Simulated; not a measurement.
## Point defect: S vacancy in ZnS

Method: DFT PBE, scalar-relativistic, plane waves, PAW. (420 eV cutoff, 2×2×2 k-mesh, shifted by half a step, Gaussian smearing of 0.01 eV, collinear spin in charge +1 alone)

Host crystal, relaxed:

```yaml
crystal:
  lattice:
    - [3.84407, 0.00000, 0.00000]
    - [-1.92203, 3.32906, 0.00000]
    - [0.00000, 0.00000, 6.30464]
  atoms:
    - { symbol: Zn, position: [0.33333, 0.66667, 0.00027] }
    - { symbol: Zn, position: [0.66667, 0.33333, 0.50027] }
    - { symbol: S, position: [0.33333, 0.66667, 0.37473] }
    - { symbol: S, position: [0.66667, 0.33333, 0.87473] }
```

Supercell of 48 atoms, rows in host cell vectors: 0 2 -1; 2 0 -1; -2 -2 -1. Atoms relax at the host's cell, keeping the symmetry that the supercell leaves at the site. The cell is small, so energies carry finite-size errors of tenths of an eV. The host's Kohn–Sham gap is 2.08 eV. Atoms are taken from and returned to the elements' standard states. Charged cells are corrected for image charges with the computed static dielectric tensor (mean 9.2) and aligned with the host's potential at far atoms (alignment terms reach 0.62 eV). No band-filling term is added, and the Fermi level counts from the host's valence band top.

Defect: S vacancy set at (0.333, 0.667, 0.375) of the host cell. In charges +2, 0 some atom moved by up to 0.6 Å, so the relaxed defect can differ in kind from the start. Before relaxation its nearest neighbours are 4 Zn at 2.36 Å.

```json
{"charge": "+2", "E_f at the valence band top (eV)": "1.33", "over the neutral state (eV)": "-2.21", "moment (μB)": "0.00", "largest move (Å)": "0.62", "atoms near the site": "3 Zn at 2.93 Å, 1 Zn at 2.98 Å"}
{"charge": "+1", "E_f at the valence band top (eV)": "2.85", "over the neutral state (eV)": "-0.69", "moment (μB)": "1.00", "largest move (Å)": "0.37", "atoms near the site": "3 Zn at 2.48 Å, 1 Zn at 2.72 Å"}
{"charge": "0", "E_f at the valence band top (eV)": "3.54", "over the neutral state (eV)": "0.00", "moment (μB)": "0.00", "largest move (Å)": "0.58", "atoms near the site": "3 Zn at 1.88 Å, 1 Zn at 2.92 Å"}
```

Among the charges computed the stable one is +2 at the valence band top, changing to 0 at 1.11 eV.

Cost: 4 runs of about 71 core-minutes in all, on Intel Xeon Platinum 8259CL (Skylake/Cascade Lake) (shared hosts).